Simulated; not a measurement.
# ZrO2: core levels, part 2 of 2

Where do the core levels of ZrO2 lie? The cell is a structure deposited in the COD. Planned: a relaxation, then the dielectric response, then core holes.

DFT, PBE, plane-wave PAW, default files, scalar-relativistic. The steps go on from the part before.

## 3. Electronic dielectric response

Contents of input.yaml:

```yaml
crystal:
  lattice:
    - [5.26, 0.0, 0.0]
    - [0.0, 5.068, 0.0]
    - [0.0, 0.0, 5.077]
  atoms:
    - { symbol: Zr, position: [0.9689847542, 0.7329413382, 0.7535306187] }
    - { symbol: Zr, position: [0.0310152458, 0.2670586618, 0.2535306187] }
    - { symbol: Zr, position: [0.4689847542, 0.2670586618, 0.7535306187] }
    - { symbol: Zr, position: [0.5310152458, 0.7329413382, 0.2535306187] }
    - { symbol: O, position: [0.6314843328, 0.9287076899, 0.8894102066] }
    - { symbol: O, position: [0.3685156672, 0.0712923101, 0.3894102066] }
    - { symbol: O, position: [0.1314843328, 0.0712923101, 0.8894102066] }
    - { symbol: O, position: [0.8685156672, 0.9287076899, 0.3894102066] }
    - { symbol: O, position: [0.7671721581, 0.4609681255, 0.0010591747] }
    - { symbol: O, position: [0.2328278419, 0.5390318745, 0.5010591747] }
    - { symbol: O, position: [0.2671721581, 0.5390318745, 0.0010591747] }
    - { symbol: O, position: [0.7328278419, 0.4609681255, 0.5010591747] }
kpoints:
  mp_grid: { grid: [4, 4, 4] }
scf:
  occupations: { method: fixed }
hamiltonian:
  xc: pbe
  pseudopotentials: { kind: paw }
output:
  forces: true
dielectric:
  field_mesh: kpoints
```

On the command line:

```bash
dft run input.yaml --threads 1 --pin off --max-ram 3072MiB --backend cpu --events-out ev --progress --plain --runs-dir out
```

Log:

```text
Warning: RAYON_NUM_THREADS=1 ignored (pool sized by the plan → 1); use --threads N
Engine: dft, aarch64-unknown-linux-gnu
Pseudopotentials: kind: paw
Pseudopotential: Zr, paw, valence charge 12, recommended cutoff 420 eV (normal), Zr.paw
Pseudopotential: O, paw, valence charge 6, recommended cutoff 420 eV (normal), O.paw
Functional definition: PBE
  parameter kappa = 0.804
  parameter beta = 0.06672455060314922
  exchange = pbe_x(kappa = kappa, mu = beta*pi^2/3)
  correlation = pbe_c(beta = beta)
Crystal: 12 atoms, lattice volume = 135.341 Å³
Basis set: ecut = 420 eV, 2629 PW (Γ), exchange–correlation on 72×72×72 points (8 copies of the dense FFT grid, shifted against one another)
Bands: 60, of which v1, the nominal top of the filled ones, is band 48 counted from 1 (47 counted from 0)
Symmetry: 4 space group operations
k-points: 36 of 64 (irreducible under 1 space group operation, time reversal used)
Non-local potential: Zr, projectors of the file, l = 0: 3, l = 1: 2, l = 2: 2, l = 3: 2
Non-local potential: O, projectors of the file, l = 0: 2, l = 1: 2, l = 2: 1
PAW form: soft (Blöchl's): semilocal exchange-correlation on the pseudo side does not see the compensation charge
PAW one-centre angular grid: Zr, 590 points (default); XC on 64 Gauss nodes
PAW one-centre angular grid: O, 110 points (default); XC on 64 Gauss nodes
Initial density: superposition of atomic densities (neutral atoms: chi_scale 0, normalization atom), corrected by the library's trained network
Initial wavefunctions: pseudopotential atomic-orbital guess
Functional: x = pbe(κ = 0.804, μ = 0.2195149727645171), c = pbe(β = 0.06672455060314922)
SCF iter   1: F=—  HF=-21295.783379 eV  |F-HF|=—  |Δ(HF+E_count)|=         —  Δρ=4.32e-3  dr2=2.10e-2  ethr=1.77e-3  ⟨swp⟩=3.1  Hψ=7173  notcnv=0  defer=291
preconditioner: auto → Resta (q_TF=auto, 2.577 Å⁻¹)  ε∞=4.2  [insulator: Δε(μ)=3.953 eV  Ē_g=16.705 eV  n_scr=32 (ndim 8)  ℏωp=29.9 eV  f_vac=0.001  ε∞_Penn≈4.2]
SCF iter   2: F=—  HF=-21295.780301 eV  |F-HF|=—  |Δ(HF+E_count)|=   3.08e-3  Δρ=2.26e-3  dr2=2.53e-3  ethr=2.18e-5  ⟨swp⟩=2.0  Hψ=4193  notcnv=0  defer=356
SCF iter   3: F=—  HF=-21295.780559 eV  |F-HF|=—  |Δ(HF+E_count)|=   2.58e-4  Δρ=1.08e-3  dr2=8.05e-4  ethr=2.63e-6  ⟨swp⟩=2.1  Hψ=3011  notcnv=0  defer=356
SCF iter   4: F=—  HF=-21295.780819 eV  |F-HF|=—  |Δ(HF+E_count)|=   2.60e-4  Δρ=4.84e-4  dr2=1.62e-4  ethr=8.39e-7  ⟨swp⟩=2.0  Hψ=3389  notcnv=0  defer=231
SCF iter   5: F=—  HF=-21295.780870 eV  |F-HF|=—  |Δ(HF+E_count)|=   5.11e-5  Δρ=1.01e-4  dr2=8.05e-6  ethr=1.69e-7  ⟨swp⟩=2.0  Hψ=2828  notcnv=0  defer=190
SCF iter   6: F=—  HF=-21295.780874 eV  |F-HF|=—  |Δ(HF+E_count)|=   4.15e-6  Δρ=1.43e-5  dr2=1.89e-7  ethr=8.39e-9  ⟨swp⟩=2.8  Hψ=3600  notcnv=0  defer=189
SCF iter   7: F=—  HF=-21295.780874 eV  |F-HF|=—  |Δ(HF+E_count)|=   2.63e-8  Δρ=4.24e-6  dr2=1.66e-8  ethr=1.97e-10  ⟨swp⟩=2.0  Hψ=3211  notcnv=0  defer=189
SCF iter   8: F=—  HF=-21295.780874 eV  |F-HF|=—  |Δ(HF+E_count)|=   2.43e-9  Δρ=8.44e-7  dr2=6.16e-10  ethr=1.73e-11  ⟨swp⟩=2.0  Hψ=3101  notcnv=0  defer=189
SCF iter   9: F=-21295.780874 eV  HF=-21295.780874 eV  |F-HF|=2.18e-11  |Δ(HF+E_count)|=  9.68e-10  Δρ=1.45e-7  dr2=2.23e-11  ethr=1.00e-12  ⟨swp⟩=12.1  Hψ=10240  notcnv=0
SCF 1 converged in 9 iterations: F = -21295.780874 eV  dr2 = 2.23e-11
DFPT response loops at Γ: preconditioner auto → Resta (q_TF=auto, 2.577 Å⁻¹)  ε∞=3.9 (no band partly filled); β = 1.00, the filter's whole step (`scf.mixing.beta` (0.50) is not read by the response loops at its default; to damp them type it under 1.00, their step now; it binds the ground state too); Broyden in place of MSR1
SCF converged after 9 iterations
Free energy (F): -21295.780874 eV
Harris-Foulkes:  -21295.780874 eV  (|F-HF|=2.18e-11)
Internal energy: -21295.780874 eV  (E = F + TS)
E sigma→0 (E₀):  -21295.780874 eV
Fermi energy:    11.249900 eV
--- Per-component energies (eV) ---
  E_band       = -295.649223
  E_kinetic    = 2752.664017
  E_local      = -4720.514746  (includes V_loc(G=0)·N_el)
  E_nonlocal   = 685.926346
  E_hartree    = 1559.124058
  E_xc         = -1247.899561
  E_vxc        = -1531.326743  (∫ρ·V_xc dr)
  E_paw        = -13076.095418  (= ΣΔE_a)
  E_vpaw       = -600.666120  (= ΣTr[D̂ρ^β])
  E_aug_tail   = 0.019897  (compensation charges beyond the density's cutoff)
  E_ewald      = -7249.005468
  E_smearing   = -0.000000  (= −TS)
  E_closure    = 0.000000  (closes the sum)
  Σ components = -21295.780874   (vs F -21295.780874, Δ=0.00e0)
--- Forces (eV/Å), atoms counted from 1 ---
  atom   1  Zr     0.00335458    -0.00917707    -0.00408899
  atom   2  Zr    -0.00335458     0.00917707    -0.00408899
  atom   3  Zr     0.00335458     0.00917707    -0.00408899
  atom   4  Zr    -0.00335458    -0.00917707    -0.00408899
  atom   5  O     -0.00358822    -0.00140033     0.00454233
  atom   6  O      0.00358822     0.00140033     0.00454233
  atom   7  O     -0.00358822     0.00140033     0.00454233
  atom   8  O      0.00358822    -0.00140033     0.00454233
  atom   9  O      0.00203377    -0.00214198    -0.00045245
  atom  10  O     -0.00203377     0.00214198    -0.00045245
  atom  11  O      0.00203377     0.00214198    -0.00045245
  atom  12  O     -0.00203377    -0.00214198    -0.00045245
  max |Σ_I F_I| component: 3.58e-6 eV/Å
--- Band table (eV; the first three rows and the last of 36) ---
  k-point 0: bands = ["-36.3255", "-36.2632", "-36.2624", "-36.2585", "-14.9365", "-14.9313", "-14.9149", "-14.5062", "-14.4195", "-14.4013", "-14.3981", "-14.3636", "-14.3426", "-14.2198", "-14.1972", "-14.1868", "-6.4814", "-5.3969", "-5.2190", "-5.1956", "-4.4906", "-4.4815", "-4.3923", "-4.2059", "6.0741", "6.2089", "6.2937", "6.6822", "6.8922", "6.9193", "8.2651", "8.3074", "8.3337", "8.4733", "8.8343", "8.9478", "9.1850", "9.3239", "9.3839", "9.7445", "9.7746", "10.0739", "10.2391", "10.3313", "10.4981", "10.9923", "11.1426", "11.2499", "15.6906", "15.7025", "15.8886", "16.2080", "16.2706", "16.5854", "16.6877", "17.0161", "17.1782", "17.5188", "17.7482", "17.8037"]
  k-point 1: bands = ["-36.3157", "-36.2683", "-36.2631", "-36.2625", "-14.8683", "-14.8656", "-14.8489", "-14.5803", "-14.4704", "-14.4078", "-14.4061", "-14.3728", "-14.3125", "-14.2728", "-14.2439", "-14.2207", "-6.2155", "-5.3557", "-5.2294", "-5.1784", "-4.6447", "-4.4773", "-4.4091", "-4.3170", "6.1988", "6.3363", "6.6430", "6.8201", "7.0334", "7.4198", "7.8953", "7.9161", "8.2147", "8.4726", "8.5331", "9.0233", "9.0887", "9.1443", "9.2349", "9.6500", "9.8060", "9.9519", "10.2097", "10.4017", "10.5058", "10.9309", "11.0571", "11.1109", "15.3929", "15.7226", "15.8137", "16.1076", "16.4511", "16.6928", "16.7003", "16.7334", "17.4884", "17.7985", "17.8276", "17.8457"]
  k-point 2: bands = ["-36.2920", "-36.2920", "-36.2628", "-36.2628", "-14.7361", "-14.7361", "-14.7301", "-14.7301", "-14.5471", "-14.5471", "-14.3873", "-14.3873", "-14.2907", "-14.2907", "-14.2696", "-14.2696", "-5.6007", "-5.6007", "-5.2765", "-5.2765", "-4.5728", "-4.5728", "-4.4455", "-4.4455", "6.4508", "6.4508", "7.3140", "7.3140", "7.3166", "7.3166", "7.6828", "7.6828", "7.9265", "7.9265", "8.8306", "8.8306", "8.8311", "8.8311", "9.2966", "9.2966", "9.6428", "9.6428", "10.3982", "10.3982", "10.8855", "10.8855", "10.9878", "10.9878", "15.3203", "15.3203", "15.8528", "15.8528", "16.7450", "16.7450", "16.7591", "16.7591", "17.7918", "17.7918", "17.8758", "17.8758"]
  k-point 35: bands = ["-36.2773", "-36.2773", "-36.2773", "-36.2773", "-14.9099", "-14.9099", "-14.9099", "-14.9099", "-14.3026", "-14.3026", "-14.3026", "-14.3026", "-14.2540", "-14.2540", "-14.2540", "-14.2540", "-5.5963", "-5.5963", "-5.5963", "-5.5963", "-4.3571", "-4.3571", "-4.3571", "-4.3571", "7.1658", "7.1658", "7.1658", "7.1658", "7.4297", "7.4297", "7.4297", "7.4297", "8.5332", "8.5332", "8.5332", "8.5332", "9.2333", "9.2333", "9.2333", "9.2333", "9.8319", "9.8319", "9.8319", "9.8319", "10.4330", "10.4330", "10.4330", "10.4330", "15.3921", "15.3921", "15.3921", "15.3921", "16.3921", "16.3921", "16.3921", "16.3921", "17.4014", "17.4014", "17.4014", "17.4014"]
--- Dielectric response (ions clamped): 3 representative field directions + reference, on 36 of 64 k-points (Σ response iterations 29) ---
  k mesh reduced under 1 symmetry operation, with k and −k counted as one. Each operation leaves every solved perturbation unchanged. A smaller set is not considered because the run solves the response to a homogeneous field
  ε∞ (high-frequency dielectric tensor):
        5.362204     0.000000     0.000000
        0.000000     5.676660     0.000000
        0.000000     0.000000     5.346053
  Born effective charges Z* (e; rows j = field, columns β = displacement):
    site 0:
         5.33453    0.02591    0.03573
        -0.40063    5.73931    0.18053
        -0.06171    0.28943    5.15479
    site 1:
         5.33453    0.02591   -0.03573
        -0.40063    5.73931   -0.18053
         0.06171   -0.28943    5.15479
    site 2:
         5.33453   -0.02591    0.03573
         0.40063    5.73931   -0.18053
        -0.06171   -0.28943    5.15479
    site 3:
         5.33453   -0.02591   -0.03573
         0.40063    5.73931    0.18053
         0.06171    0.28943    5.15479
    site 4:
        -2.58253    1.08305    0.31977
         0.84108   -3.09742    0.76004
         0.32967    0.74734   -2.56232
    site 5:
        -2.58253    1.08305   -0.31977
         0.84108   -3.09742   -0.76004
        -0.32967   -0.74734   -2.56232
    site 6:
        -2.58253   -1.08305    0.31977
        -0.84108   -3.09742   -0.76004
         0.32967   -0.74734   -2.56232
    site 7:
        -2.58253   -1.08305   -0.31977
        -0.84108   -3.09742    0.76004
        -0.32967    0.74734   -2.56232
    site 8:
        -2.75200    0.12912   -0.27053
         0.09217   -2.64189    0.26736
        -0.31874    0.18509   -2.59247
    site 9:
        -2.75200    0.12912    0.27053
         0.09217   -2.64189   -0.26736
         0.31874   -0.18509   -2.59247
    site 10:
        -2.75200   -0.12912   -0.27053
        -0.09217   -2.64189   -0.26736
        -0.31874   -0.18509   -2.59247
    site 11:
        -2.75200   -0.12912    0.27053
        -0.09217   -2.64189    0.26736
         0.31874    0.18509   -2.59247
  Z* charge neutrality: 4.124e-5 e pre-enforcement
  k-mesh period / interband length: 20.3 Å / 1.35 Å = 15.03 at k = (0.0000, 0.0000, 0.0000), direct gap 4.441 eV — 14 or more, which is no proof of convergence
```

It took 5.9 min on 1 thread of Arm Neoverse V1, shared host; peak memory 1.2 GiB.

Principal values of ε∞: 5.35, 5.36, 5.68; mean 5.46.

| element | atoms | principal values of Z* (e) | mean |
| --- | --- | --- | --- |
| Zr | 1, 2, 3, 4 | +5.06, +5.29, +5.88 | +5.41 |
| O | 5, 6, 7, 8 | -3.97, -2.89, -1.38 | -2.75 |
| O | 9, 10, 11, 12 | -3.09, -2.58, -2.32 | -2.66 |

## 4. Core holes

Contents of input.yaml:

```yaml
crystal:
  lattice:
    - [0.0, 5.068, 5.077]
    - [5.26, 0.0, 5.077]
    - [5.26, 5.068, 0.0]
  atoms:
    - { symbol: Zr, position: [0.2587436013, 0.4947870173, 0.4741977369] }
    - { symbol: Zr, position: [0.7587436013, 0.9947870173, 0.9741977369] }
    - { symbol: Zr, position: [0.2447870173, 0.0087436013, 0.0222716444] }
    - { symbol: Zr, position: [0.7447870173, 0.5087436013, 0.5222716444] }
    - { symbol: Zr, position: [0.2758022631, 0.4777283556, 0.9912563987] }
    - { symbol: Zr, position: [0.7758022631, 0.9777283556, 0.4912563987] }
    - { symbol: Zr, position: [0.2277283556, 0.0258022631, 0.5052129827] }
    - { symbol: Zr, position: [0.7277283556, 0.5258022631, 0.0052129827] }
    - { symbol: O, position: [0.5933167819, 0.2960934248, 0.3353909081] }
    - { symbol: O, position: [0.0933167819, 0.7960934248, 0.8353909081] }
    - { symbol: O, position: [0.0460934248, 0.3433167819, 0.0251988853] }
    - { symbol: O, position: [0.5460934248, 0.8433167819, 0.5251988853] }
    - { symbol: O, position: [0.4146090919, 0.4748011147, 0.6566832181] }
    - { symbol: O, position: [0.9146090919, 0.9748011147, 0.1566832181] }
    - { symbol: O, position: [0.2248011147, 0.1646090919, 0.7039065752] }
    - { symbol: O, position: [0.7248011147, 0.6646090919, 0.2039065752] }
    - { symbol: O, position: [0.8474275711, 0.1536316036, 0.6135405545] }
    - { symbol: O, position: [0.3474275711, 0.6536316036, 0.1135405545] }
    - { symbol: O, position: [0.4036316036, 0.0974275711, 0.1354002708] }
    - { symbol: O, position: [0.9036316036, 0.5974275711, 0.6354002708] }
    - { symbol: O, position: [0.1364594455, 0.8645997292, 0.4025724289] }
    - { symbol: O, position: [0.6364594455, 0.3645997292, 0.9025724289] }
    - { symbol: O, position: [0.1145997292, 0.3864594455, 0.3463683964] }
    - { symbol: O, position: [0.6145997292, 0.8864594455, 0.8463683964] }
kpoints:
  mp_grid: { grid: [3, 3, 3] }
scf:
  occupations: { method: fixed }
hamiltonian:
  xc: pbe
  pseudopotentials: { kind: paw }
output:
  forces: true
  efg:
    quadrupole_moments_barn: { Zr: -0.176, O: -0.02558 }
    contact_densities: true
  core_levels:
    shells: { O: "1s", Zr: "3d" }
    counted_from: valence_top
    eps_inf: [5.362, 5.677, 5.346]
```

On the command line:

```bash
dft run input.yaml --threads 1 --pin off --max-ram 3072MiB --backend cpu --events-out ev --progress --plain --runs-dir out
```

Log (excerpt; [...] marks lines left out):

```text
Warning: RAYON_NUM_THREADS=1 ignored (pool sized by the plan → 1); use --threads N
Zr: output.efg is read without spin–orbit coupling, which moves field gradients at and beside such atoms by some per cent and up to a factor of two; PAW files take it under magnetization.noncollinear and magnetization.spin_orbit
[...]
Pseudopotentials: kind: paw
Pseudopotential: Zr, paw, valence charge 12, recommended cutoff 420 eV (normal), Zr.paw
Pseudopotential: O, paw, valence charge 6, recommended cutoff 420 eV (normal), O.paw
Functional definition: PBE
[...]
Crystal: 24 atoms, lattice volume = 270.682 Å³
Basis set: ecut = 420 eV, 5269 PW (Γ), exchange–correlation on 96×100×100 points (8 copies of the dense FFT grid, shifted against one another)
Bands: 120, of which v1, the nominal top of the filled ones, is band 96 counted from 1 (95 counted from 0)
Symmetry: 8 space group operations
[...]
  Zr 0             8     3d         178.633     +0.000       166.851    +0.589    12
  O 8              8     1s         526.988     -0.460       515.223    +0.589    12
  O 16             8     1s         527.448     +0.000       515.675    +0.589    12
  the dataset of Zr with a 3d hole: scattering error 0.000 eV; free atom: scalar-relativistic, large and small components
  the two lines of Zr's 3d: 3d3/2 +1.430 eV and 3d5/2 -0.953 eV off its levels, 2 : 3 in strength
  the dataset of O with a 1s hole: scattering error 0.001 eV (0.001 eV in the local channel); free atom: scalar-relativistic, large and small components
  O 8 1s: small_cell
  the highest filled level without a hole stands at 11.2499 eV, at the point (0.0000, 0.0000, 0.0000)
  Zr 0 3d: the alignment adds -0.0563 eV (standard deviation 0.0269 over 7 far atoms)
  O 8 1s: the alignment adds -0.0736 eV (standard deviation 0.1018 over 5 far atoms)
  O 16 1s: the alignment adds -0.0661 eV (standard deviation 0.0877 over 7 far atoms)
  a level is its difference with the images' term at an eps_inf of [5.362, 5.677, 5.346], the alignment and the highest filled level
```

It took 11 min on 1 thread of Arm Neoverse V1, shared host; peak memory 1.1 GiB.

Binding energies from the valence-band top:

| atom | shell | alike | binding, weighted centre (eV) | shift (eV) | image term (eV) | lines (eV) |
| --- | --- | --- | --- | --- | --- | --- |
| Zr 1 | 3d | 8 | 178.63 | +0.00 | 0.59 | 3d3/2 180.06, 3d5/2 177.68 |
| O 9 | 1s | 8 | 526.99 | -0.46 | 0.59 | one |
| O 17 | 1s | 8 | 527.45 | +0.00 | 0.59 | one |

Atoms are counted from 1 here and from 0 in the log's table.

Simulated Zr 3d line (Gaussians 0.5 eV wide):

binding energy (eV), intensity and a bar:
```
   175.18          0 
   175.57          0 
   175.95          0 
   176.34          0 
   176.74          0 
   177.13          4 ##
   177.50         70 ##############################
   177.90         60 ##########################
   178.29          2 #
   178.69          0 
   179.06          0 
   179.45          1 
   179.85         40 #################
   180.24         47 ####################
   180.61          2 #
   181.01          0 
   181.40          0 
   181.80          0 
   182.17          0 
   182.56          0
```

## 5. Outcome

This closing draws on all 2 parts.

| quantity | value |
| --- | --- |
| ε∞, principal values | 5.35, 5.36, 5.68 |
| Zr 3d binding energy (weighted centre of the two lines) | 178.63 eV; offsets 3d3/2 +1.43 eV, 3d5/2 -0.95 eV |
| O 1s binding energy | 526.99 to 527.45 eV |
| state (step 2) | gap on the mesh 3.91 eV, largest force 0.011 eV/Å, pressure 5.5 GPa |
| V_zz by site, step 2 (10²¹ V/m²) | Zr 4.42, O5 -2.53, O9 2.09 |
| largest C_Q in size, step 2 | 18.8 MHz, ⁹¹Zr at Zr |

In words: The electronic dielectric constant averages 5.5 and is anisotropic (5.3 to 5.7). The 2 O holes spread over 0.46 eV, which a laboratory spectrometer would hardly resolve. The levels are counted from the valence top. Shifts between sites are more reliable than absolute values, which at this level can be off by an eV or more, and the 3d and 4f lines of heavy atoms by several eV. Multiplets and satellites aren't calculated. A hole's nearest image is 7.2 Å away in this 24-atom cell. The program doubts some values: the cell is too small to check the potential alignment (O). Site Zr (7 O at 2.04–2.26 Å) carries the largest gradient. At this cell the PBE pressure is 6 GPa, so with PBE the cell would grow if it were relaxed. The program warns that gradients near heavy atoms lack spin–orbit coupling.
